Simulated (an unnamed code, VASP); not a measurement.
## Cross-check of MoS2 between VASP and the unnamed code

Wanted: the spread between two codes on one cell, functional and k mesh. The structure shown is the start of the unnamed-code relaxation below; VASP solves that cell, so the two are compared at the walk's first step.

Program: the unnamed code. Level of theory: plane waves, with VASP 6.6.1 beside it; PBEsol with D3(BJ). Results are calculated unless marked as measured.

### 1. Starting point

The cell holds 3 atoms: 2 S and 1 Mo. Cell: a = 3.171 Å, b = 3.171 Å, c = 33.300 Å, α = 90.0°, β = 90.0°, γ = 120.0°. It derives from MoS2. Vacuum lies along c.

### 2. The unnamed code: relaxation, PBEsol with D3(BJ)

The unnamed code runs on its PAW soft_1 files.

The two programs are compared at the cell with which this relaxation starts, whose forces are those of its first step.

Input file input.yaml:

```yaml
crystal:
  lattice:
    - [3.171, 0.0, 0.0]
    - [-1.5855, 2.7461665554, 0.0]
    - [0.0, 0.0, 33.3]
  atoms:
    - { symbol: S, position: [0.75000033, 0.24999967, 0.4540916126] }
    - { symbol: Mo, position: [0.08333367, 0.91666633, 0.5] }
    - { symbol: S, position: [0.416667, 0.583333, 0.5459083874] }
  periodic: [true, true, false]
kpoints:
  mp_grid: { grid: [9, 9, 1] }
hamiltonian:
  xc: pbesol
  dispersion: d3bj
  pseudopotentials: { kind: paw, paw: { folder: soft_1 }, xc_functional: pbe }
scf:
  occupations: { method: fermi_dirac, width: 0.02 }
relax:
  f_tol: 0.01
  max_steps: 100
  cell: {}
```

Command:

```bash
> dft run input.yaml --threads 2 --pin off --max-ram 92160MiB --backend cuda --events-out ev --progress --plain --runs-dir out --devices 1 --max-vram 13GiB
```

Numbers of over 12 decimals in the logs are rounded to 6 here.

Output:

```text
GPUs: using 1 of 1 available (devices: 1).
Engine: dft, x86_64-unknown-linux-gnu
Pseudopotentials: kind: paw
Pseudopotential: S, paw, valence charge 6, recommended cutoff 420 eV (normal), soft_1/S.paw
Pseudopotential: Mo, paw, valence charge 14, recommended cutoff 420 eV (normal), soft_1/Mo.paw
Functional definition: PBEsol
  exchange = pbesol_x
  correlation = pbesol_c
device memory: the entry about to start is reckoned to put 1.4 GiB on a device that reports 43.3 GiB free (of which the cap on the GPU budget leaves the run 13.0 GiB)
GPU FFT provider: cuFFT
GPU libraries: cuBLAS 13.8.2, cuFFT 12.4.0, cuSOLVER 12.3.4
Crystal: 3 atoms, lattice volume = 289.980 Å³
Basis set: ecut = 420 eV, 5667 PW (Γ), exchange–correlation on 48×48×450 points (8 copies of the dense FFT grid, shifted against one another)
Bands: 17, of which v1, the nominal top of the filled ones, is band 13 counted from 1 (12 counted from 0)
Symmetry: 12 space group operations
Space group: P-3m1 (ITA 164), of the structure as read, at distance tolerance 6.6e-5 Å
k-points: 12 of 81
Non-local potential: S, projectors of the file, l = 0: 2, l = 1: 2, l = 2: 1
Non-local potential: Mo, projectors of the file, l = 0: 3, l = 1: 2, l = 2: 2, l = 3: 1
PAW form: soft (Blöchl's): semilocal exchange-correlation on the pseudo side does not see the compensation charge
PAW frozen core: S, regenerated for the run's functional, and the local potential with it (the file was generated under x = pbe(κ = 0.804, μ = 0.219515), c = pbe(β = 0.066725))
PAW frozen core: Mo, regenerated for the run's functional, and the local potential with it (the file was generated under x = pbe(κ = 0.804, μ = 0.219515), c = pbe(β = 0.066725))
PAW one-centre angular grid: S, 110 points (default); XC on 64 Gauss nodes
PAW one-centre angular grid: Mo, 590 points (default); XC on 64 Gauss nodes
Initial density: superposition of atomic densities (neutral atoms: chi_scale 0, normalization atom)
Initial wavefunctions: pseudopotential atomic-orbital guess
GPU buffer pool allocated for 129600 grid points (all kernels)
GPU transforms: local potential and band sums: pruned to the plane-wave sphere, on 24×24×225
Functional: x = pbesol(κ = 0.804, μ = 0.123457), c = pbesol(β = 0.046)
SCF iter   1: F=—  HF=-6671.507269 eV  |F-HF|=—  |Δ(HF+E_count)|=         —  Δρ=3.78e-2  dr2=6.48e0  ethr=3.10e-3  ⟨swp⟩=20.1  Hψ=2532  notcnv=0
preconditioner: auto → LDOS  [insulator: Δε(μ)=0.145 eV  Ē_g=8.918 eV  σ=0.020 eV  W_gap=0.95  n_scr=18 (ndim 8)  ℏωp=9.3 eV  f_vac=0.782  D(μ)=0.40/eV (n_scr^D=4)  ε∞_Penn≈2.1  β→1.0]
SCF iter   2: F=—  HF=-6670.898268 eV  |F-HF|=—  |Δ(HF+E_count)|=   6.09e-1  Δρ=3.32e-2  dr2=4.76e0  ethr=3.10e-3  ⟨swp⟩=5.8  Hψ=813  notcnv=0
SCF iter   3: F=—  HF=-6670.031870 eV  |F-HF|=—  |Δ(HF+E_count)|=   8.66e-1  Δρ=4.83e-3  dr2=1.22e-1  ethr=3.10e-3  ⟨swp⟩=3.9  Hψ=620  notcnv=0
SCF iter   4: F=—  HF=-6670.014417 eV  |F-HF|=—  |Δ(HF+E_count)|=   1.75e-2  Δρ=1.07e-3  dr2=1.58e-2  ethr=4.69e-4  ⟨swp⟩=3.8  Hψ=558  notcnv=0
SCF iter   5: F=—  HF=-6670.011799 eV  |F-HF|=—  |Δ(HF+E_count)|=   2.62e-3  Δρ=4.66e-4  dr2=1.87e-3  ethr=6.09e-5  ⟨swp⟩=3.5  Hψ=509  notcnv=0
SCF iter   6: F=—  HF=-6670.011639 eV  |F-HF|=—  |Δ(HF+E_count)|=   1.60e-4  Δρ=7.86e-5  dr2=1.35e-5  ethr=7.20e-6  ⟨swp⟩=3.4  Hψ=447  notcnv=0
SCF iter   7: F=—  HF=-6670.011698 eV  |F-HF|=—  |Δ(HF+E_count)|=   5.92e-5  Δρ=5.67e-5  dr2=1.61e-5  ethr=5.20e-8  ⟨swp⟩=3.8  Hψ=512  notcnv=0
SCF iter   8: F=—  HF=-6670.011695 eV  |F-HF|=—  |Δ(HF+E_count)|=   2.66e-6  Δρ=1.25e-5  dr2=3.56e-7  ethr=5.20e-8  ⟨swp⟩=3.6  Hψ=458  notcnv=0
SCF iter   9: F=—  HF=-6670.011695 eV  |F-HF|=—  |Δ(HF+E_count)|=   6.71e-8  Δρ=6.59e-6  dr2=1.38e-7  ethr=3.85e-10  ⟨swp⟩=8.2  Hψ=1084  notcnv=0
SCF iter  10: F=-6670.011695 eV  HF=-6670.011695 eV  |F-HF|=2.69e-9  |Δ(HF+E_count)|=   3.27e-8  Δρ=2.57e-7  dr2=1.13e-10  ethr=3.85e-10  ⟨swp⟩=6.2  Hψ=873  notcnv=0
SCF 1 converged in 10 iterations: F = -6670.011695 eV  dr2 = 1.13e-10
  greatest PAW one-centre occupation: 0.999 electrons in one spin orbital (limit 2), on the Mo atom at site 1 (counted from 0), in its partial waves of l = 0
relax step   1: F+E_penalty+E_count = -6670.01169539 eV  Δ(F+E_penalty+E_count) = +0.000e0 eV  max|allowed force component| = 6.547e-1 eV/Å  Δτ_max = 0.0000 Å  P = -0.699 N/m  Ω = 289.980 Å³  fix = [c, alpha, beta]  reactions: c -0.000 N/m  (10 SCF iters, dr2 threshold 1.00e-7 eV, accepted)
[...]
relax step   3: F+E_penalty+E_count = -6670.08035177 eV  Δ(F+E_penalty+E_count) = -3.835e-3 eV  max|allowed force component| = 5.939e-2 eV/Å  Δτ_max = 0.0059 Å  P = -0.008 N/m  Ω = 273.289 Å³  energy of the carried Pulay correction = +6.437e-4 eV  fix = [c, alpha, beta]  reactions: c -0.000 N/m  (5 SCF iters, dr2 threshold 3.00e-7 eV, accepted)
[...]
relax step   4: F+E_penalty+E_count = -6670.08059662 eV  Δ(F+E_penalty+E_count) = -2.448e-4 eV  max|allowed force component| = 1.556e-2 eV/Å  Δτ_max = 0.0060 Å  P = +0.020 N/m  Ω = 273.962 Å³  energy of the carried Pulay correction = +6.170e-4 eV  fix = [c, alpha, beta]  reactions: c +0.000 N/m  (4 SCF iters, dr2 threshold 2.20e-7 eV, accepted)
[...]
relax step   5: F+E_penalty+E_count = -6670.08061563 eV  Δ(F+E_penalty+E_count) = -1.901e-5 eV  max|allowed force component| = 4.530e-5 eV/Å  Δτ_max = 0.0011 Å  P = -0.001 N/m  Ω = 273.880 Å³  energy of the carried Pulay correction = +6.203e-4 eV  fix = [c, alpha, beta]  reactions: c -0.000 N/m  (4 SCF iters, dr2 threshold 1.51e-8 eV, accepted)
[...]
relax step   6: F+E_penalty+E_count = -6670.08009217 eV  Δ(F+E_penalty+E_count) = +5.235e-4 eV  max|allowed force component| = 2.376e-4 eV/Å  Δτ_max = 0.0000 Å  P = -0.006 N/m  Ω = 273.880 Å³  fix = [c, alpha, beta]  reactions: c -0.000 N/m  stress off target by 5.68e-3 N/m on what of the cell is left free  SCF on the basis re-selected at this cell (its energy is not comparable with the rows above)  (6 SCF iters)
basis re-selected at this cell: Δ(F+E_penalty+E_count) = +5.235e-4 eV, ΔP = -0.005 N/m vs the last step (what re-selecting the basis moved, of the pressure what is left beyond the Pulay correction that the steps carried, after the strain that the cell walked since its last selection, with what the two solves' SCF thresholds leave and, on support functions, any second-order correction that the steps lacked; it is no m [...]
SCF converged after 6 iterations
Free energy (F): -6670.080092 eV
Harris-Foulkes:  -6670.080092 eV  (|F-HF|=1.73e-11)
Internal energy: -6670.078196 eV  (E = F + TS)
E sigma→0 (E₀):  -6670.079144 eV
Entropy (-TS):   -0.001896 eV (-0.632 meV/atom)
Fermi energy:    -5.171415 eV
--- Per-component energies (eV) ---
  E_band       = -576.976271
  E_kinetic    = 635.375134
  E_local      = -52802.033638  (includes V_loc(G=0)·N_el)
  E_nonlocal   = 219.509600
  E_hartree    = 25967.686977
  E_xc         = -351.826076
  E_vxc        = -385.158458  (∫ρ·V_xc dr)
  E_paw        = -4338.775196  (= ΣΔE_a)
  E_vpaw       = -180.042774  (= ΣTr[D̂ρ^β])
  E_aug_tail   = 0.000041  (compensation charges beyond the density's cutoff)
  E_ewald      = 24000.412209
  E_disp       = -0.760446  (pairwise vdW)
  E_core_change = 0.333199  (= ΣΔE_core)
  E_smearing   = -0.001896  (= −TS)
  E_closure    = 0.000000  (closes the sum)
  Σ components = -6670.080092   (vs F -6670.080092, Δ=0.00e0)
--- Forces (eV/Å), atoms counted from 1 ---
  atom   1  S     -0.00000000     0.00000000    -0.00023758
  atom   2  Mo    -0.00000000    -0.00000000     0.00000000
  atom   3  S      0.00000000    -0.00000000     0.00023758
  max |Σ_I F_I| component: 9.25e-18 eV/Å
--- 2D stress c σ (N/m, compression-positive) ---
       -0.005682      -0.000000      -0.000000
       -0.000000      -0.005682       0.000000
       -0.000000       0.000000      -0.000000
  P = ½ c Tr σ = -0.0057 N/m
--- Band table (eV; the first three rows and the last of 12) ---
  k-point 0: bands = [... 9 lower, -8.3677, -6.4269, -5.9034, -5.9034, -4.9465, -4.9465, -1.7046, -1.7046]
  k-point 1: bands = [... 9 lower, -7.7942, -6.9443, -6.4414, -6.3193, -4.8352, -4.4743, -2.3131, -1.7982]
  k-point 2: bands = [... 9 lower, -8.5416, -7.4623, -6.8568, -6.6048, -4.6902, -4.1115, -2.5851, -1.8012]
  k-point 11: bands = [... 9 lower, -9.0993, -9.0636, -9.0636, -4.6950, -4.6950, -3.8738, -1.6881, -1.6881]
  the weakly bound empty levels are not read free of the cell's end (no_gap_told)
--- Relaxed structure (5 steps of the walk, 5 accepted, 1 SCFs on fresh bases) ---
  F+E_penalty+E_count = -6670.08009217 eV   max|allowed force component| = 2.376e-4 eV/Å   (the final SCF, on the basis selected at the relaxed cell)
  cell:  # Å, volume = 273.8797 Å³
    - [3.081715, 0, 0]
    - [-1.540857, 2.668843, 0]
    - [0, 0, 33.3]
  atoms:
    - { symbol: S, position: [0.750000, 0.250000, 0.451479] }
    - { symbol: Mo, position: [0.083333, 0.916667, 0.500000] }
    - { symbol: S, position: [0.416667, 0.583333, 0.548521] }
```

Run time: 9.6 s. Hardware: 1 × NVIDIA H100 80GB HBM3 (shared by up to 6 runs) with 2 threads of AMD EPYC 7R13 (Zen 3), shared host; peak memory 0.98 GiB.

The column dr2 measures how far the density is from self-consistency, as an energy; F and HF (Harris–Foulkes) agree once it is small.

### 3. VASP: single point, PBEsol with D3(BJ), start cell, pair 1

The same cell, functional, mesh and smearing now go to VASP, with its own data sets.

Lines of VASP's logs that name or quote its potential files are left out.

Input file INCAR:

```
SYSTEM = MoS2
PREC = Accurate
ENCUT = 400
EDIFF = 1E-06
NELM = 120
ISMEAR = -1
SIGMA = 0.02
LREAL = .FALSE.
ALGO = Normal
GGA = PS
IVDW = 12
NBANDS = 19
LASPH = .TRUE.
LORBIT = 11
LWAVE = .FALSE.
LCHARG = .FALSE.
ISIF = 2
LDIPOL = .TRUE.
IDIPOL = 3
DIPOL = 0.5 0.5 0.5
LVHAR = .TRUE.
GGA_COMPAT = .FALSE.
NELMDL = -8
KPAR = 2
```

Input file POSCAR:

```
MoS2
1.0
    3.1710000000      0.0000000000      0.0000000000
   -1.5855000000      2.7461670000      0.0000000000
    0.0000000000      0.0000000000     33.3000000000
S Mo
2 1
Direct
    0.7499998635      0.2499997269      0.4540916216
    0.4166665301      0.5833330603      0.5459083784
    0.0833331968      0.9166663936      0.5000000000
```

Input file KPOINTS:

```
Automatic mesh
0
Gamma
9 9 1
0 0 0
```

The projector-augmented-wave data sets are S and Mo_sv (PBE family, release 64).

Command:

```bash
> mpirun -np 2 vasp_std
```

Output:

```text
[banner, memory and clock lines left out]
running    2 mpi-ranks, on    1 nodes
 distrk:  each k-point on    1 cores,    2 groups
 distr:  one band on    1 cores,    1 groups

 POSCAR found type information on POSCAR S Mo
 POSCAR found :  2 types and       3 ions
|                                                                             |
|               ----> ADVICE to this user running VASP <----                  |
|                                                                             |
|     You enforced a specific xc type in the INCAR file but a different       |
|     [... a line on the potential file left out ...]
|     I HOPE YOU KNOW WHAT YOU ARE DOING!                                     |
|                                                                             |

 LDA part: xc-table for (Slater+PW92), standard interpolation
 POSCAR, INCAR and KPOINTS ok, starting setup
 FFT: planning ... GRIDC
 FFT: planning ... GRID_SOFT
 FFT: planning ... GRID
 WAVECAR not read
 entering main loop
       N       E                     dE             d eps       ncg     rms          rms(c)
DAV:   1     0.134598434726E+03    0.13460E+03   -0.11677E+04   648   0.828E+02
DAV:   2    -0.115469348909E+02   -0.14615E+03   -0.14361E+03   670   0.190E+02
DAV:   3    -0.239212152702E+02   -0.12374E+02   -0.12326E+02   623   0.530E+01
DAV:   4    -0.240604475734E+02   -0.13923E+00   -0.13872E+00   647   0.637E+00
DAV:   5    -0.240629725245E+02   -0.25250E-02   -0.25236E-02   608   0.819E-01
DAV:   6    -0.240630686583E+02   -0.96134E-04   -0.96133E-04   652   0.142E-01
DAV:   7    -0.240630732379E+02   -0.45796E-05   -0.45797E-05   623   0.272E-02
DAV:   8    -0.240630734999E+02   -0.26197E-06   -0.26178E-06   596   0.605E-03    0.258E+01
DAV:   9    -0.229930498935E+02    0.10700E+01   -0.13399E+01   471   0.210E+01    0.960E+00
DAV:  10    -0.228630075717E+02    0.13004E+00   -0.79584E+00   491   0.152E+01    0.673E+00
DAV:  11    -0.225349046530E+02    0.32810E+00   -0.17964E+00   488   0.743E+00    0.169E+00
DAV:  12    -0.225378655236E+02   -0.29609E-02   -0.63198E-02   548   0.148E+00    0.853E-01
DAV:  13    -0.225328712579E+02    0.49943E-02   -0.24933E-02   507   0.953E-01    0.142E-01
DAV:  14    -0.225325553571E+02    0.31590E-03   -0.90299E-04   545   0.195E-01    0.677E-02
[...]
DAV:  19    -0.225329745993E+02   -0.82125E-04   -0.84890E-06   565   0.150E-02    0.452E-03
DAV:  20    -0.225330568661E+02   -0.82267E-04   -0.54497E-06   539   0.120E-02    0.367E-03
DAV:  21    -0.225331004794E+02   -0.43613E-04   -0.12829E-06   461   0.415E-03    0.260E-03
DAV:  22    -0.225331270724E+02   -0.26593E-04   -0.11820E-06   458   0.442E-03    0.127E-03
DAV:  23    -0.225331354447E+02   -0.83722E-05   -0.18218E-07   401   0.185E-03    0.509E-04
DAV:  24    -0.225331419478E+02   -0.65032E-05   -0.20174E-07   405   0.137E-03    0.318E-04
DAV:  25    -0.225331432669E+02   -0.13191E-05   -0.22688E-08   388   0.602E-04    0.185E-04
DAV:  26    -0.225331439131E+02   -0.64624E-06   -0.12018E-08   320   0.340E-04
   1 F= -.23258677E+02 E0= -.23258670E+02  d E =-.134578E-04
```

Parts of OUTCAR (step 3):

```text
ion  position               nearest neighbor table
   1  0.750  0.250  0.454-   3 2.39   3 2.39   3 2.39
   2  0.417  0.583  0.546-   3 2.39   3 2.39   3 2.39
   3  0.083  0.917  0.500-   1 2.39   2 2.39   2 2.39   1 2.39   2 2.39   1 2.39

  LATTYP: Found a hexagonal cell.
 ALAT       =     3.1710000000
 C/A-ratio  =    10.5014191107

 Subroutine GETGRP returns: Found 12 space group operations
 (whereof  2 operations were pure point group operations)

The static configuration has the point symmetry C_1h.
 The point group associated with its full space group is D_3d.

 Found     12 irreducible k-points:

   k-points           NKPTS =     12   k-points in BZ     NKDIM =     12   number of bands    NBANDS=     19

   dimension x,y,z NGX =    24 NGY =   24 NGZ =  224
   dimension x,y,z NGXF=    48 NGYF=   48 NGZF=  448

   ENCUT  =  400.0 eV  29.40 Ry    5.42 a.u.   5.17  5.17 54.30*2*pi/ulx,y,z

   NELECT =      26.0000    total number of electrons

 k-points in reciprocal lattice and weights: Automatic mesh
   0.00000000  0.00000000  0.00000000       0.012
   0.11111111  0.00000000  0.00000000       0.074
   0.22222222 -0.00000000  0.00000000       0.074
   0.33333333  0.00000000  0.00000000       0.074
   0.44444444 -0.00000000  0.00000000       0.074
   0.11111111  0.11111111  0.00000000       0.074
   0.22222222  0.11111111  0.00000000       0.148
   0.33333333  0.11111111  0.00000000       0.148
   0.44444444  0.11111111  0.00000000       0.074
   0.22222222  0.22222222  0.00000000       0.074
   0.33333333  0.22222222  0.00000000       0.148
   0.33333333  0.33333333  0.00000000       0.025

 dipolmoment           0.000000      0.000000      0.000000 electrons x Angstroem

 average (electrostatic) potential at core
       1 -94.8834       2 -94.8835       3 -84.9513

 E-fermi :  -2.7658

 k-point     1 :       0.0000    0.0000    0.0000
  band No.  band energies     occupation
    ...
     11      -3.7774      2.00000
     12      -3.7774      2.00000
     13      -3.5187      2.00000
     14      -3.0172      1.99999
     15      -3.0172      1.99999
     16       0.7358      0.00000
     17       0.7358      0.00000
     18       1.9375      0.00000
     19       1.9559      0.00000

 k-point     2 :       0.1111    0.0000    0.0000
  band No.  band energies     occupation
    ...
      9      -6.8400      2.00000
     10      -5.2776      2.00000
     11      -4.7860      2.00000
     12      -4.3722      2.00000
     13      -3.6556      2.00000
     14      -2.5816      0.00020
     15      -2.4335      0.00000
     16       0.1243      0.00000
     17       0.6243      0.00000
     18       2.2063      0.00000
    ...

 k-point     3 :       0.2222   -0.0000    0.0000
  band No.  band energies     occupation
    ...
      9      -6.7487      2.00000
     10      -6.6998      2.00000
     11      -4.9181      2.00000
     12      -4.8417      2.00000
     13      -4.0345      2.00000
     14      -2.1626      0.00000
     15      -1.9618      0.00000
     16      -0.1759      0.00000
     17       0.5924      0.00000
     18       2.9023      0.00000
    ...

 Edisp (eV)   -0.72553

  Total      -0.47099    -0.47099     1.91110    -0.00000     0.00000    -0.00000
  in kB      -2.60227    -2.60227    10.55912    -0.00000     0.00000    -0.00000
  external pressure =        1.78 kB  Pullay stress =        0.00 kB

  energy-cutoff  :      400.00
  volume of cell :      289.98
      direct lattice vectors                 reciprocal lattice vectors
     3.171000000  0.000000000  0.000000000     0.315357931  0.182071957  0.000000000
    -1.585500000  2.746167000  0.000000000     0.000000000  0.364143914  0.000000000
     0.000000000  0.000000000 33.300000000     0.000000000  0.000000000  0.030030030

 POSITION                                       TOTAL-FORCE (eV/Angst)
 -----------------------------------------------------------------------------------
      1.98188      0.68654     15.12125         0.000000     -0.000000     -0.661862
      0.39637      1.60193     18.17875        -0.000000      0.000000      0.661862
     -1.18913      2.51732     16.65000        -0.000000     -0.000000      0.000000
 -----------------------------------------------------------------------------------
    total drift:                                0.000130      0.001973      0.000157

  FREE ENERGIE OF THE ION-ELECTRON SYSTEM (eV)
  ---------------------------------------------------
  free  energy   TOTEN  =       -23.2586770377 eV

  energy  without entropy=      -23.2586635799  energy(sigma->0) =      -23.25867031

 vacuum level on the upper side and lower side of the slab         2.355         2.355

 total charge
# of ion       s       p       d       tot
------------------------------------------
    1        1.359   2.325   0.000   3.684
    2        1.359   2.325   0.000   3.684
    3        2.308   6.236   3.970  12.515
--------------------------------------------------
tot          5.026  10.887   3.970  19.883

[... 3 further parts left out ...]
```

### 4. Side by side

Known differences besides the potentials themselves: the unnamed code cuts the interaction across the vacuum, VASP repeats the sheet with a dipole correction (LDIPOL); the cutoff is 420 eV in the unnamed code and 400 eV in VASP; the unnamed code makes its cores anew for this functional, VASP keeps those of its PBE data sets. Total energies have different zeros and are not compared.

Forces (eV/Å; atoms numbered as in POSCAR):

```csv
atom,"unnamed code x, y, z","VASP x, y, z"
S1,"0.000, 0.000, -0.655","0.000, 0.000, -0.662"
S2,"0.000, 0.000, 0.655","0.000, 0.000, 0.662"
Mo3,"0.000, 0.000, 0.000","0.000, 0.000, 0.000"
```

The forces differ by 3.4 meV/Å r.m.s., which is 1.1 % of the r.m.s. force of 0.312 eV/Å (both taken over all components). Where the cell holds vacuum, a pressure given here is an average over it and none of the material.

[end of part 1 of 2]

[Lines on the potential files, build, host, timing and source positions are cut from VASP's logs without a mark.]

[Logs are printed without paths, hosts, clocks, repeated set-up lines and the standing remarks that a program may print on its own settings, such as how far it seeks lower states.]

[Hosts, paths, dates, database ids (printed as entryN), source tags and the programs' standing remarks are cut or masked in the printed files.]

[VASP runs that did not converge can be left out without a line of their own.]
